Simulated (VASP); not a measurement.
# Hybrid whose share of exact exchange follows its own dielectric constant for 6 systems

dielectric-dependent range-separated hybrid (a quarter at short range), share of exact exchange made self-consistent with the dielectric constant, VASP 6.6.1. Valence electrons counted for the screening: 8; Cycles of the dielectric constant: 3; k mesh: 4 × 4 × 4; ENCUT (eV): 450.

| System | Space group | Gap, path and mesh (eV) | Direct gap, path and mesh (eV) | Share of exact exchange (from 1/ε∞) | Screening parameter (1/Å) |
|---|---|---|---|---|---|
| C | Fd-3m | 5.59 | 7.23 | 0.182 | 1.29 |
| BN | F-43m | 6.35 | 11.05 | 0.224 | 1.28 |
| MgO | Fm-3m | 8.31 | 8.31 | 0.352 | 1.19 |
| InP | F-43m | 1.41 | 1.41 | 0.109 | 1.00 |
| GaAs | F-43m | 1.22 | 1.22 | 0.092 | 1.02 |
| BeTe | F-43m | 2.63 | 4.49 | 0.141 | 1.03 |

Limits: Unscreened exchange converges slowly with the k mesh, and this mesh is modest; the dielectric constant comes from finite fields on this mesh and isn't converged with it; the cycles sample the exchange on half the mesh in each direction and the last run on all of it, so only the last gap is the result.

## Input for MgO (Fm-3m)

INCAR.step1:
```
ALGO = Normal
EDIFF = 1E-8
ENCUT = 450
GGA = PE
GGA_COMPAT = F
ISIF = 2
ISMEAR = 0
KPAR = 4
LASPH = T
LCALCEPS = T
LCHARG = F
LREAL = F
LWAVE = T
NELM = 150
PREC = Accurate
SIGMA = 0.02
```

INCAR.step2, as INCAR.step1 but for:
```
- EDIFF = 1E-8
+ AEXX = 0.325
+ BEXX = 0.25
+ EDIFF = 1E-7
+ HFRCUT = -1
+ HFSCREEN = 1.187
+ ISTART = 1
+ LHFCALC = T
+ LMODELHF = T
+ NKRED = 2
+ PRECFOCK = Fast
```

INCAR.step3, as INCAR.step2 but for:
```
- AEXX = 0.325
+ AEXX = 0.3508
```

INCAR.step4 changes the same tag again: AEXX = 0.3521.

INCAR.step5, as INCAR.step4 but for:
```
- AEXX = 0.3521
- EDIFF = 1E-7
- LCALCEPS = T
- LWAVE = T
- NKRED = 2
+ AEXX = 0.3522
+ EDIFF = 1E-6
+ LWAVE = F
```

KPOINTS:
```
k-points
0
Gamma
  4 4 4
```

KPOINTS_OPT:
```
path GXWKGLUWLK,UX
5
line-mode
reciprocal
 0.0000000000  0.0000000000  0.0000000000  G
 0.5000000000  0.0000000000  0.5000000000  X

 0.5000000000  0.0000000000  0.5000000000  X
 0.5000000000  0.2500000000  0.7500000000  W

 0.5000000000  0.2500000000  0.7500000000  W
 0.3750000000  0.3750000000  0.7500000000  K

 0.3750000000  0.3750000000  0.7500000000  K
[... 10 lines left out ...]

 0.5000000000  0.2500000000  0.7500000000  W
 0.5000000000  0.5000000000  0.5000000000  L

 0.5000000000  0.5000000000  0.5000000000  L
 0.3750000000  0.3750000000  0.7500000000  K

 0.6250000000  0.2500000000  0.6250000000  U
 0.5000000000  0.0000000000  0.5000000000  X
```

POSCAR:
```
MgO
1.0
    0.0000000000      2.0970013927      2.0970013927
    2.0970013927      0.0000000000      2.0970013927
    2.0970013927      2.0970013927      0.0000000000
Mg O
1 1
Direct
    0.0000000000      0.0000000000      0.0000000000
    0.5000000000      0.5000000000      0.5000000000
```

Commands (each step's output is kept before the next begins):
```
cat potpaw_PBE.64/Mg/POTCAR potpaw_PBE.64/O/POTCAR > POTCAR
cp INCAR.step1 INCAR
mpirun -np 4 vasp_std > vasp.out
cp INCAR.step2 INCAR
mpirun -np 4 vasp_std > vasp.out
cp INCAR.step3 INCAR
mpirun -np 4 vasp_std > vasp.out
cp INCAR.step4 INCAR
mpirun -np 4 vasp_std > vasp.out
cp INCAR.step5 INCAR
mpirun -np 4 vasp_std > vasp.out
```

Run times: 6 timed runs behind this (inputs of 2 atoms) took 93 s to 18 min of wall time each (median 4.2 min), on 4 MPI ranks of various Intel Xeon processors. The hosts were shared, so the times are rough.
